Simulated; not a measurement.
# Property card for ZnCdSe₂

Method: DFT PBE, scalar-relativistic, plane waves, PAW.

Cutoff 420 eV; k points 6×6×6 on the computed 4-atom cell (Γ-centred); Gaussian smearing, width 0.02 eV; no spin polarisation.

The structure is relaxed at this level of theory with its symmetry kept, and needn't be the ground state of this composition.

Space group R3m (No. 160), trigonal, a = 4.209 Å, c = 20.777 Å. Zn is surrounded by 4 Se at 2.47–2.54 Å; Cd is surrounded by 4 Se at 2.64–2.67 Å; around Se on its first site lie 3 Zn at 2.54 Å and 1 Cd at 2.67 Å; Se on its second site has 1 Zn at 2.47 Å and 3 Cd at 2.64 Å.

* Volume per atom: 179.3 bohr³
* Formation energy from the elements' standard states (uncorrected): -0.647 eV/atom
* Kohn–Sham band gap: 0.61 eV, direct at Γ
* Orbital (Löwdin) character of the top 1 eV of the valence band: Se 4p 91 %
* Orbital (Löwdin) character of the lowest 1 eV of the conduction band: Zn 4s 34 %, Se 4p 25 %, Cd 5s 21 %, Se 4s 17 %
* Electron masses at the edge by direction of the standard setting (m_e; one valley, along these axes only; no spin-orbit coupling): x: 0.066; y: 0.066; z: 0.075
* Hole masses at the edge by direction of the standard setting (m_e; one valley, along these axes only; no spin-orbit coupling): x: 1.0, 0.066; y: 1.0, 0.066; z: 1.6, 1.6
* Bader charge by site (e): Zn (1 in the cell) 0.76, Cd (1 in the cell) 0.71, Se (1 in the cell) -0.74, Se (1 in the cell) -0.73

Another cell of ZnCdSe2 relaxed alike, in P-4m2, lies 12 meV/atom lower, so this cell isn't the stable form at this level.

It was relaxed from a Materials Project cell. Kohn–Sham gaps at this level usually fall short of measured ones. Löwdin shares on free-atom orbitals overweight diffuse shells in the empty bands.

Wall times with 4 atoms in the input, where recorded: PBE single point, 79 s; PBE cell relaxation (2 runs), 49 s to 2.2 min each. They ran on one thread of Intel Xeon at 2.7 GHz. Launch command: `dft run input.yaml --threads 1 --pin off --max-ram 2560MiB --backend cpu --events-out ev --progress --plain --runs-dir out`. Each time covers all that its run computed. The hosts were shared, so the times are rough. The program was a development build.
